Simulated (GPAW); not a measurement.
Write an ASE script for GPAW 26.7.0 that does the following.

```
Task                : dielectric tensor
Functional          : PBE
Potentials or basis : GPAW PAW data sets (gpaw-data 1.2.1)
Cutoff              : 600 eV
Basis               : pw
k mesh              : 7 × 7 × 7
Occupations         : fermi-dirac, width 0.001 eV
Spin                : no spin polarisation
Response ecut       : 80 eV
Maxiter             : 150
Response k mesh     : 21 × 21 × 21
Response bands      : 28
Kernels             : ["RPA", "ALDA", "LR0.3"]
Coarser k mesh      : 15 × 15 × 15
```

MgSe:

```
Se Mg
1.0
     0.00000    2.72550    2.72550
     2.72550    0.00000    2.72550
     2.72550    2.72550    0.00000
Se Mg
1 1
Direct
  0.50000 0.50000 0.50000
  0.00000 0.00000 0.00000
```

These files were run (other wordings do the same):

run.py

```python
import numpy as np
from ase import Atoms
from ase.dft.bandgap import bandgap
from ase.io import write
from gpaw import GPAW, PW
from gpaw.response.df import DielectricFunction

atoms = Atoms(['Se', 'Mg'],
              cell=[[0.0, 2.7255, 2.7255],
                    [2.7255, 0.0, 2.7255],
                    [2.7255, 2.7255, 0.0]],
              scaled_positions=[[0.5, 0.5, 0.5],
                                [0.0, 0.0, 0.0]],
              pbc=True)

calc = GPAW(mode=PW(600),
            xc='PBE',
            kpts={'size': (7, 7, 7), 'gamma': True},
            occupations={'name': 'fermi-dirac', 'width': 0.001},
            nbands=16,
            convergence={'density': 1e-06},
            maxiter=150,
            txt='gpaw.txt')
atoms.calc = calc
energy = atoms.get_potential_energy()
calc.write('gs.gpw')
write('result.traj', atoms)
print(f'Energy: {energy:.6f} eV')
print('Fermi level:', round(calc.get_fermi_level(), 4), 'eV')
print(f'Gap: {bandgap(calc)[0]:.4f} eV, direct: {bandgap(calc, direct=True)[0]:.4f} eV')

for size in [(15, 15, 15), (21, 21, 21)]:
    name = 'x'.join(str(n) for n in size)
    dense = calc.fixed_density(kpts={'size': size, 'gamma': True},
                               nbands=34, convergence={'bands': 28, 'eigenstates': 1e-7},
                               update_fermi_level=True, txt=f'dense-{name}.txt')
    dense.write(f'{name}.gpw', mode='all')
    df = DielectricFunction(f'{name}.gpw', frequencies=np.array([0.0]), hilbert=False, eta=0.001,
                            ecut=80, nbands=28, intraband=False, txt=f'df-{name}.txt')
    for xc in ['RPA', 'ALDA', 'LR0.3']:
        for direction in ['x', 'y', 'z', [0, 1, 1], [1, 0, 1], [1, 1, 0]]:
            e0, e = df.get_macroscopic_dielectric_constant(xc=xc, direction=direction)
            print(f'{name} {xc} {direction}: {e0:.4f} without, {e:.4f} with local fields')
```

Potentials or basis: GPAW PAW data sets (gpaw-data 1.2.1), pw.

Run with:

```console
$ OMP_NUM_THREADS=1 python run.py
```

It gave:

- Band gap on the k mesh: 2.03 eV, indirect (least direct gap 2.62 eV)
- Electronic dielectric tensor (diagonal): 6.00

Caveat: the long-wavelength limit can be off by a per cent or two; an odd mesh through Γ misses points on the zone boundary, where band edges often lie.

Run time: 3.7 min on 1 thread of Intel(R) Xeon(R) 6975P-C (Granite Rapids), with other jobs on the host, peak memory 1.1 GiB.
